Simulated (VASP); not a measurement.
# CeO (Fm-3m) in VASP: further runs

Runs on CeO. Level: PBE. Tasks: single point.

Everything below comes from runs of VASP 6.6.1. Logs are shortened: lines on timing, memory, paths and dates and some standing lists are left out, and cuts for length are marked.

### Step 1. Starting point

The structure is cubic, space group Fm-3m (No. 225). Conventional cell: a = 4.966 Å, b = 4.966 Å, c = 4.966 Å, α = 90.00°, β = 90.00°, γ = 90.00°. Ce (site symmetry m-3m) has 6 O at 2.48 Å as nearest neighbours. Around O (site symmetry m-3m) lie 6 Ce at 2.48 Å.

The cell comes from a database or a generator and needn't be the stable form of this composition.

### Step 2. Single point, PBE, collinear spin, ferromagnetic start

The input, INCAR:

```
ADDGRID = False
ALGO = Normal
EDIFF = 1E-6
ENCUT = 300
GGA = PE
ISIF = 2
ISMEAR = 0
ISPIN = 2
LASPH = True
LCHARG = False
LMAXMIX = 6
LORBIT = 11
LREAL = False
LWAVE = False
MAGMOM = 1 0
NELM = 100
PREC = Accurate
SIGMA = 0.05
```

The input, KPOINTS:

```
k-points
0
Gamma
  3 3 3
```

The input, POSCAR:

```
CeO
1.0
    0.0000000000      2.4831414422      2.4831414422
    2.4831414422      0.0000000000      2.4831414422
    2.4831414422      2.4831414422      0.0000000000
Ce O
1 1
Direct
    0.0000000000      0.0000000000      0.0000000000
    0.5000000000      0.5000000000      0.5000000000
```

Potentials or basis: VASP PAW PBE potentials, release 64 (Ce, O_s).

Started as:

```bash
> cat potpaw_PBE.64/Ce/POTCAR potpaw_PBE.64/O_s/POTCAR > POTCAR
> mpirun -np 1 vasp_std > vasp.out
```

OUTCAR:

```text
EDIFF = 1E-6
   ENCUT = 300
   GGA = PE
   ISIF = 2
   ISMEAR = 0
   ISPIN = 2
   LASPH = True
   LORBIT = 11
   LREAL = False
   NELM = 100
   PREC = Accurate

 Found      4 irreducible k-points:

 Following reciprocal coordinates:
            Coordinates               Weight
  0.000000  0.000000  0.000000      1.000000
  0.333333  0.000000  0.000000      8.000000
  0.333333  0.333333  0.000000      6.000000
 -0.333333  0.333333  0.000000     12.000000
   k-points           NKPTS =      4   k-points in BZ     NKDIM =      4   number of bands    NBANDS=     14
   number of dos      NEDOS =    301   number of ions     NIONS =      2
   total plane-waves  NPLWV =   8000
   dimension x,y,z NGX =    20 NGY =   20 NGZ =   20
   dimension x,y,z NGXF=    40 NGYF=   40 NGZF=   40
   ions per type =               1   1
   NGX,Y,Z   is equivalent  to a cutoff of   9.47,  9.47,  9.47 a.u.
   NGXF,Y,Z  is equivalent  to a cutoff of  18.94, 18.94, 18.94 a.u.
 SYSTEM =  unknown system
   PREC   = accura    normal or accurate (medium, high low for compatibility)
   ISTART =      0    job   : 0-new  1-cont  2-samecut
   ICHARG =      2    charge: 1-file 2-atom 10-const
   ISPIN  =      2    spin polarized calculation?
   LNONCOLLINEAR =      F non collinear calculations
   LSORBIT =      F    spin-orbit coupling
   LASPH  =      T    aspherical Exc in radial PAW
   ENCUT  =  300.0 eV  22.05 Ry    4.70 a.u.   4.96  4.96  4.96*2*pi/ulx,y,z
   NELM   =    100;   NELMIN=  2; NELMDL= -5     # of ELM steps
   EDIFF  = 0.1E-05   stopping-criterion for ELM
   LREAL  =      F    real-space projection
   EDIFFG = 0.1E-04   stopping-criterion for IOM
   NSW    =      0    number of steps for IOM
   IBRION =     -1    ionic relax: 0-MD 1-quasi-New 2-CG
   NFREE  =      0    steps in history (QN), initial steepest desc. (CG)
   ISIF   =      2    stress and relaxation
   ISYM   =      2    0-nonsym 1-usesym 2-fastsym
   POTIM  = 0.5000    time-step for ionic-motion
   TEBEG  =    0.0;   TEEND  =   0.0 temperature during run
   PSTRESS=    0.0 pullay stress
   NELECT =      18.0000    total number of electrons
   NUPDOWN=      -1.0000    fix difference up-down
   EMIN   =  10.00;   EMAX   =-10.00  energy-range for DOS
   EFERMI =   0.00;   METHOD = LEGACY
   ISMEAR =     0;   SIGMA  =   0.05  broadening in eV -4-tet -1-fermi 0-gaus
   EFERMI_NEDOS =   21; number of points for ismear=-14 and -15
   IALGO  =     38    algorithm
   IMIX   =      4    mixing-type and parameters
     AMIX     =   0.40;   BMIX     =  1.00
     AMIX_MAG =   1.60;   BMIX_MAG =  1.00
  volume/ion in A,a.u.               =      15.31       103.32
  Fermi-wavevector in a.u.,A,eV,Ry     =   1.371369  2.591511 25.587823  1.880652
  Thomas-Fermi vector in A             =   2.497072
   LORBIT       =     11    0 simple, 1 ext, 2 COOP (PROOUT), +10 PAW based schemes
   GGA     = PE    functional components
   LHFCALC =     F    Hartree Fock is set to
   AEXX    =    0.0000 exact exchange contribution
   IVDW    =     0    specifies the selected vdW correction
   LEPSILON=     F    determine dielectric tensor
   LRPA    =     F    only Hartree local field effects (RPA)
 spin polarized calculation
 Gauss-broadening in eV      SIGMA  =   0.05
  energy-cutoff  :      300.00
  volume of cell :       30.62
 maximum number of plane-waves:       365
   NGX =  9   NGY =  9   NGZ =  9

 number of electron      18.0000018 magnetization      -0.0001339

 number of electron      18.0000018 magnetization       0.0003040

 Free energy of the ion-electron system (eV)
  ---------------------------------------------------
  ext. energy  EPLUGINS =         0.00000000
  ---------------------------------------------------
  free energy    TOTEN  =       -16.54644527 eV

  energy without entropy =      -16.54644527  energy(sigma->0) =      -16.54644527

 E-fermi :  10.4473     XC(G=0): -11.8481

 val. band max:       10.2644256640   @ k =   0.0000   0.0000   0.0000
 cond. band min:      10.6459310147   @ k =  -0.3333   0.3333   0.0000
 fundamental gap:      0.3815053507
 Fermi energy:        10.4472989419

 spin component 1

 k-point     1 :       0.0000    0.0000    0.0000
  band No.  band energies     occupation
      1     -24.5883      1.00000
      2      -9.0196      1.00000
      3      -6.3952      1.00000
      4      -6.3952      1.00000
      5      -6.3952      1.00000
      6       5.6097      1.00000
      7       5.6097      1.00000
      8       5.6097      1.00000
      9      10.2644      1.00000
     10      11.3308      0.00000
     11      11.3308      0.00000
     12      11.3308      0.00000
     13      11.3741      0.00000
     14      11.3742      0.00000

 k-point     2 :       0.3333    0.0000    0.0000
  band No.  band energies     occupation
      1     -24.2873      1.00000
      2     -10.7341      1.00000
      3      -6.5147      1.00000
      4      -6.5147      1.00000
      5      -5.5680      1.00000
      6       4.0806      1.00000
      7       4.5164      1.00000
      8       4.5164      1.00000
      9      10.1825      1.00000
     10      10.8008      0.00000
     11      10.8008      0.00000
     12      11.2093      0.00000
     13      11.2283      0.00000
     14      11.2283      0.00000

 k-point     3 :       0.3333    0.3333    0.0000
  band No.  band energies     occupation
      1     -24.1988      1.00000
      2     -10.0181      1.00000
      3      -7.0344      1.00000
      4      -7.0344      1.00000
      5      -6.9553      1.00000
      6       5.2141      1.00000
      7       5.8913      1.00000
      8       5.8913      1.00000
      9       8.4062      1.00000
     10      10.9360      0.00000
     11      10.9504      0.00000
     12      11.0036      0.00000
     13      11.0036      0.00000
     14      11.2123      0.00000

 k-point     4 :      -0.3333    0.3333    0.0000
  band No.  band energies     occupation
      1     -24.0897      1.00000
      2     -10.4828      1.00000
      3      -7.9463      1.00000
      4      -6.8514      1.00000
      5      -6.1363      1.00000
      6       4.6584      1.00000
      7       4.8818      1.00000
      8       6.1752      1.00000
      9      10.1500      1.00000
     10      10.6459      0.00000
     11      10.7939      0.00000
     12      11.0012      0.00000
     13      11.0929      0.00000
     14      11.2183      0.00000
 Fermi energy:        10.4472989419

 spin component 2

 k-point     1 :       0.0000    0.0000    0.0000
  band No.  band energies     occupation
      1     -24.5881      1.00000
      2      -9.0196      1.00000
      3      -6.3950      1.00000
      4      -6.3950      1.00000
      5      -6.3950      1.00000
      6       5.6097      1.00000
      7       5.6097      1.00000
      8       5.6097      1.00000
      9      10.2644      1.00000
     10      11.3308      0.00000
     11      11.3308      0.00000
     12      11.3308      0.00000
     13      11.3743      0.00000
     14      11.3743      0.00000

 k-point     2 :       0.3333    0.0000    0.0000
  band No.  band energies     occupation
      1     -24.2871      1.00000
      2     -10.7340      1.00000
      3      -6.5146      1.00000
      4      -6.5146      1.00000
      5      -5.5679      1.00000
      6       4.0807      1.00000
      7       4.5164      1.00000
      8       4.5164      1.00000
      9      10.1826      1.00000
     10      10.8010      0.00000
     11      10.8010      0.00000
     12      11.2093      0.00000
     13      11.2284      0.00000
     14      11.2284      0.00000

 k-point     3 :       0.3333    0.3333    0.0000
  band No.  band energies     occupation
      1     -24.1986      1.00000
      2     -10.0180      1.00000
      3      -7.0343      1.00000
      4      -7.0343      1.00000
      5      -6.9552      1.00000
      6       5.2141      1.00000
      7       5.8913      1.00000
      8       5.8913      1.00000
      9       8.4063      1.00000
     10      10.9360      0.00000
     11      10.9506      0.00000
     12      11.0037      0.00000
     13      11.0037      0.00000
     14      11.2124      0.00000

 k-point     4 :      -0.3333    0.3333    0.0000
  band No.  band energies     occupation
      1     -24.0895      1.00000
      2     -10.4827      1.00000
      3      -7.9462      1.00000
      4      -6.8512      1.00000
      5      -6.1362      1.00000
      6       4.6585      1.00000
      7       4.8818      1.00000
      8       6.1753      1.00000
      9      10.1501      1.00000
     10      10.6460      0.00000
     11      10.7941      0.00000
     12      11.0014      0.00000
     13      11.0930      0.00000
     14      11.2183      0.00000

------------------------ aborting loop because EDIFF is reached ----------------------------------------

  FORCE on cell =-STRESS in cart. coord.  units (eV):
  Direction    XX          YY          ZZ          XY          YZ          ZX
  --------------------------------------------------------------------------------------
  -------------------------------------------------------------------------------------
  Total        0.3866181      0.3866181      0.3866181      0.0000000      0.0000000      0.0000000
  in kB       20.2282527     20.2282527     20.2282527      0.0000000      0.0000000      0.0000000
  external PRESSURE =      20.2282527 kB  Pullay stress =       0.0000000 kB

 VOLUME and BASIS-vectors are now :
 -----------------------------------------------------------------------------
  energy-cutoff  :      300.00
  volume of cell :       30.62
      direct lattice vectors                 reciprocal lattice vectors
     0.000000000  2.483141442  2.483141442    -0.201357841  0.201357841  0.201357841
     2.483141442  0.000000000  2.483141442     0.201357841 -0.201357841  0.201357841
     2.483141442  2.483141442  0.000000000     0.201357841  0.201357841 -0.201357841

 POSITION                                       TOTAL-FORCE (eV/Angst)
 -----------------------------------------------------------------------------------
      0.00000      0.00000      0.00000        -0.000000      0.000000      0.000000
      2.48314      2.48314      2.48314         0.000000     -0.000000     -0.000000
 -----------------------------------------------------------------------------------
    total drift:                                0.000000     -0.000000      0.000000

  FREE ENERGIE OF THE ION-ELECTRON SYSTEM (eV)
  ---------------------------------------------------
  free  energy   TOTEN  =       -16.5464452735 eV

  energy  without entropy=      -16.5464452702  energy(sigma->0) =      -16.54644527

 total charge

# of ion       s       p       d       f       tot
--------------------------------------------------
    1        1.990   5.732   0.947   1.144   9.813
    2        1.786   4.121   0.000   0.000   5.907
--------------------------------------------------
tot          3.776   9.853   0.947   1.144  15.720

 magnetization (x)

# of ion       s       p       d       f       tot
--------------------------------------------------
    1        0.000   0.000   0.000  -0.000   0.000
    2        0.000  -0.000   0.000   0.000  -0.000
--------------------------------------------------
tot          0.000  -0.000   0.000  -0.000  -0.000
```

It took 5.3 s on 1 thread of AMD EPYC 9R45 (Zen 5), shared host; peak memory 0.1 GiB.

These settings aren't checked as converged: the numbers below hold their error.

What came out:

- Free energy: -16.5464 eV
- Band gap on the k mesh: 0.38 eV, indirect (least direct gap 0.50 eV)
- Net moment: 0.00 μB per cell
- Valence electrons inside the program's atomic spheres: Ce 9.81; O 5.91

Caveat: the k mesh is coarse (spacing up to 0.73 Å⁻¹), so the values aren't converged; the cutoff is under 1.25 times the usual one of these potentials, so pressure, stress and relaxed cells hold a basis-set (Pulay) error; the magnetic or orbital state may not be the lowest; spin-orbit coupling is left out, which moves the levels of the heavy elements; an odd mesh through Γ misses points on the zone boundary, where band edges often lie; without U or exact exchange the f levels are misplaced, which can close gaps and shift moments and volumes.

### Step 3. Single point, PBE, collinear spin, ferromagnetic start

Edit INCAR of step 2 so:

```diff
@@ -3,3 +3,3 @@
 EDIFF = 1E-6
-ENCUT = 300
+ENCUT = 400
 GGA = PE
```

KPOINTS is that of step 2.

POSCAR is that of step 2.

Potentials or basis: VASP PAW PBE potentials, release 64 (Ce, O_s).

Started as:

```bash
> cat potpaw_PBE.64/Ce/POTCAR potpaw_PBE.64/O_s/POTCAR > POTCAR
> mpirun -np 1 vasp_std > vasp.out
```

OUTCAR:

```text
EDIFF = 1E-6
   ENCUT = 400
   GGA = PE
   ISIF = 2
   ISMEAR = 0
   ISPIN = 2
   LASPH = True
   LORBIT = 11
   LREAL = False
   NELM = 100
   PREC = Accurate

 Found      4 irreducible k-points:

 Following reciprocal coordinates:
            Coordinates               Weight
  0.000000  0.000000  0.000000      1.000000
  0.333333  0.000000  0.000000      8.000000
  0.333333  0.333333  0.000000      6.000000
 -0.333333  0.333333  0.000000     12.000000
[... 225 lines left out ...]
  external PRESSURE =      28.5745923 kB  Pullay stress =       0.0000000 kB

 VOLUME and BASIS-vectors are now :
 -----------------------------------------------------------------------------
  energy-cutoff  :      400.00
  volume of cell :       30.62
      direct lattice vectors                 reciprocal lattice vectors
     0.000000000  2.483141442  2.483141442    -0.201357841  0.201357841  0.201357841
     2.483141442  0.000000000  2.483141442     0.201357841 -0.201357841  0.201357841
     2.483141442  2.483141442  0.000000000     0.201357841  0.201357841 -0.201357841

 POSITION                                       TOTAL-FORCE (eV/Angst)
 -----------------------------------------------------------------------------------
      0.00000      0.00000      0.00000        -0.000000     -0.000000     -0.000000
      2.48314      2.48314      2.48314         0.000000      0.000000      0.000000
 -----------------------------------------------------------------------------------
    total drift:                                0.000000     -0.000000      0.000000

  FREE ENERGIE OF THE ION-ELECTRON SYSTEM (eV)
  ---------------------------------------------------
  free  energy   TOTEN  =       -16.5451416061 eV

  energy  without entropy=      -16.5451416028  energy(sigma->0) =      -16.54514160

 total charge

# of ion       s       p       d       f       tot
--------------------------------------------------
    1        2.002   5.730   0.944   1.148   9.823
    2        1.787   4.119   0.000   0.000   5.906
--------------------------------------------------
tot          3.788   9.849   0.944   1.148  15.729

 magnetization (x)

# of ion       s       p       d       f       tot
--------------------------------------------------
    1       -0.000  -0.000   0.000  -0.000  -0.000
    2        0.000  -0.000   0.000   0.000  -0.000
--------------------------------------------------
tot         -0.000  -0.000   0.000  -0.000  -0.000
```

Wall time 6 s (1 thread of AMD EPYC 9R45 (Zen 5), shared host); peak memory 0.12 GiB.

The run converged, but some of its settings lie outside the range that counts as converged, so its numbers aren't taken as properties of the crystal.

What came out:

- Free energy: -16.5451 eV
- Pressure: 2.9 GPa
- Band gap on the k mesh: 0.38 eV, indirect (least direct gap 0.50 eV)
- Net moment: 0.00 μB per cell
- Valence electrons inside the program's atomic spheres: Ce 9.82; O 5.91

Caveat: the k mesh is coarse (spacing up to 0.73 Å⁻¹), so the values aren't converged; the magnetic or orbital state may not be the lowest; spin-orbit coupling is left out, which moves the levels of the heavy elements; an odd mesh through Γ misses points on the zone boundary, where band edges often lie; without U or exact exchange the f levels are misplaced, which can close gaps and shift moments and volumes.

### Step 4. For comparison

An earlier run on the cell as given: functional PBE; potentials or basis VASP PAW PBE potentials, release 64 (Ce, O); cutoff 520 eV; k mesh 9 × 9 × 9; occupations fermi-dirac, width 0.05 eV; collinear spin, ferromagnetic start; starting moments [1.0, 0.0] μB.

- Pressure: 1.6 GPa
- Band gap on the k mesh: none (metal or under the smearing width)
- Net moment: 0.00 μB per cell
- Valence electrons inside the program's atomic spheres: Ce 9.83; O 4.99
